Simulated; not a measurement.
# Straining CaCl2

Method: DFT r2SCAN, scalar-relativistic, plane waves, PAW. (500 eV cutoff, 4×4×6 k-mesh, Gaussian smearing of 0.02 eV, no spin polarisation)

The relaxed crystal:

```yaml
crystal:
  lattice:
    - [6.25102, 0.00000, 0.00000]
    - [0.00000, 6.48993, 0.00000]
    - [0.00000, 0.00000, 4.15278]
  atoms:
    - { symbol: Ca, position: [0.00000, 0.00000, 0.00000] }
    - { symbol: Ca, position: [0.50000, 0.50000, 0.50000] }
    - { symbol: Cl, position: [0.27216, 0.33251, 0.00000] }
    - { symbol: Cl, position: [0.72784, 0.66749, 0.00000] }
    - { symbol: Cl, position: [0.77216, 0.16749, 0.50000] }
    - { symbol: Cl, position: [0.22784, 0.83251, 0.50000] }
```

Deformation: c alone is stretched, the rest of the cell is held and the atoms relax, all within the symmetry that the strain leaves. Energies are extrapolated to zero smearing. Stress is positive in compression, on the Cartesian axes of the cell above. Gaps are generalised Kohn–Sham gaps over the whole zone.

Strains computed: -3.0, -2.0, -1.0, +1.0, +2.0, +3.0 %.

Question: At which strain does the energy stand 1.7 meV/atom over the relaxed crystal with σxx = -0.26, σyy = -0.38, σzz = -0.97 GPa?

Answer: +2.0 %. The gap there is 6.01 eV against 6.02 unstrained.

Cost: 14 of the runs behind this (inputs of 6 atoms) needed 23 s to 2 min of wall time each (median 1.7 min), on one thread of Arm Neoverse V1 or Arm Neoverse V2. For example: r2SCAN single point, 23 s; r2SCAN relaxation (6 runs), 98 s to 2 min each. Each time covers all that its run computed. The hosts were shared, and the program was a development build.
